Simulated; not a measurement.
Crystal: TiSe2.

```xyz
3
Lattice="3.5360 0.0000 0.0000 -1.7680 3.0623 0.0000 0.0000 0.0000 6.0040" Properties=species:S:1:pos:R:3 pbc="T T T"
Se    1.7680    1.0208    4.4718
Se    0.0000    2.0415    1.5322
Ti    0.0000    0.0000    0.0000
```

| Quantity | Value |
| --- | --- |
| Program | unnamed code |
| Task | relaxation of cell and atoms |
| Functional | revPBE |
| Potentials or basis | built-in PAW |
| Cutoff | 420 eV (not typed: the program's choice for these potentials) |
| k mesh | 9 × 9 × 5 |
| Occupations | fermi-dirac, width 0.05 eV |
| Spin | no spin polarisation |

At the start: volume 21.67 Å³/atom.

**Question.** Where does the relaxation end?

**Answer.** It ends after 19 steps and the volume is 31.40 Å³/atom (+44.9 %); space group P-3m1 (No. 164, to 0.05 Å).

The path:
| step | energy change (eV) | largest force (eV/Å) | volume (Å³) |
| --- | --- | --- | --- |
| 1 | 0.0000 | 0.1286 | 65.01 |
| 2 | -0.0597 | 0.0995 | 71.09 |
| 3 | -0.0904 | 0.0494 | 73.49 |
| 4 | -0.1042 | 0.0507 | 76.23 |
| 5 | -0.1054 | 0.0205 | 77.41 |
| 6 | -0.1055 | 0.0011 | 77.39 |
| 7 | -0.1164 | 0.0006 | 77.39 |
| 8 | -0.1249 | 0.0000 | 79.80 |
| 9 | -0.1325 | 0.0354 | 83.02 |
| 10 | -0.1358 | 0.0110 | 85.95 |
| 11 | -0.1359 | 0.0002 | 86.73 |
| 12 | -0.1388 | 0.0002 | 86.73 |
| 13 | -0.1403 | 0.0019 | 88.42 |
| 14 | -0.1419 | 0.0371 | 91.61 |
| 15 | -0.1421 | 0.0236 | 94.78 |
| 16 | -0.1422 | 0.0054 | 94.32 |
| 17 | -0.1423 | 0.0027 | 94.06 |
| 18 | -0.1423 | 0.0001 | 94.20 |
| 19 | -0.1431 | 0.0003 | 94.20 |

Final structure:
```xyz
3
Lattice="3.5749 0.0000 0.0000 -1.7874 3.0959 0.0000 0.0000 0.0000 8.5113" Properties=species:S:1:pos:R:3 pbc="T T T"
Se    1.7874    1.0320    6.9635
Se    0.0000    2.0639    1.5478
Ti    0.0000    0.0000    0.0000
```

Caveat: the volume moved by over 15 %; the plane-wave basis is chosen anew once the cell has moved, so the energies of steps on either side of that aren't comparable; this functional lacks dispersion, which binds the layers, so the pressure and a relaxed spacing across them are unreliable, and here the layers came unbound; the PAW data sets come from PBE, with cores solved anew for the run's functional, which leaves a small shift of forces and pressure.

The revPBE cell relaxation behind this (3 atoms in its input) needed 60 s of wall time on 2 threads of Arm Neoverse V2, with a peak memory of 0.45 GiB. Launch command: `dft run input.yaml --threads 2 --pin off --max-ram 5632MiB --backend cpu --events-out ev --progress --plain --runs-dir out`. The host was shared with other jobs. The program was a development build.
